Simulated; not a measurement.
**BaF2: moving Ba off its site**

BaF2, Fm-3m, a = 6.200 Å (as given, not relaxed at this level: 1.3 GPa). The program: PBE, PAW, 420 eV, Γ-centred 6×6×6 mesh on 3 atoms, Gaussian smearing 0.05 eV; no spin polarisation.

```
Ba F
1.0
     0.00000    3.10005    3.10005
     3.10005    0.00000    3.10005
     3.10005    3.10005    0.00000
Ba F
1 2
Direct
  0.00000 0.00000 0.00000
  0.25000 0.25000 0.25000
  0.75000 0.75000 0.75000
```

Atom 1 (Ba) moves by x along the unit vector (0.577, -0.577, -0.577), with its periodic images; all else is held. y is the free energy of the cell over the start, F the force along the path summed over the moved atoms. Symmetry makes y even in x.

| x (Å) | y (meV) | F (eV/Å) |
| --- | --- | --- |
| -0.1000 | ? | ? |
| -0.0500 | 4.19 | 0.17 |
| 0.0000 | 0.00 | 0.00 |
| 0.0125 | 0.26 | -0.04 |
| 0.0250 | 1.05 | -0.08 |
| 0.0375 | 2.35 | -0.13 |
| 0.0625 | 6.56 | -0.21 |
| 0.0750 | 9.47 | -0.25 |
| 0.0875 | 12.93 | -0.30 |

Question: Fit y = c2 x² + c4 x⁴ to the energies of the other rows, give the force constant, and predict energy and force of the missing row.

Answer: Least squares on the rows shown. y = 1669.5 x² + 2516.2 x⁴. The force constant is 2 c2 = 3.34 eV/Å² (for all images moving together, not for a lone atom). The force −dy/dx at the missing row is 0.34 eV/Å (computed 0.34). At x = -0.1000 the fit asked for gives 16.95 meV. The run gave 16.94 meV, so the fit is 0.01 meV too high, a small miss on the scale of the series.

Time and hardware: 9 of the runs behind this (PBE single point; inputs of 3 atoms) took 1.3 to 3.6 s of wall time each (median 2.8 s), on one thread of Arm Neoverse V1 or Intel Xeon Platinum 8259CL (Skylake/Cascade Lake). Launch command: `dft run input.yaml --threads 1 --pin off --max-ram 2560MiB --backend cpu --events-out ev --progress --plain --runs-dir out`. The hosts were shared with other jobs. The program was a development build.
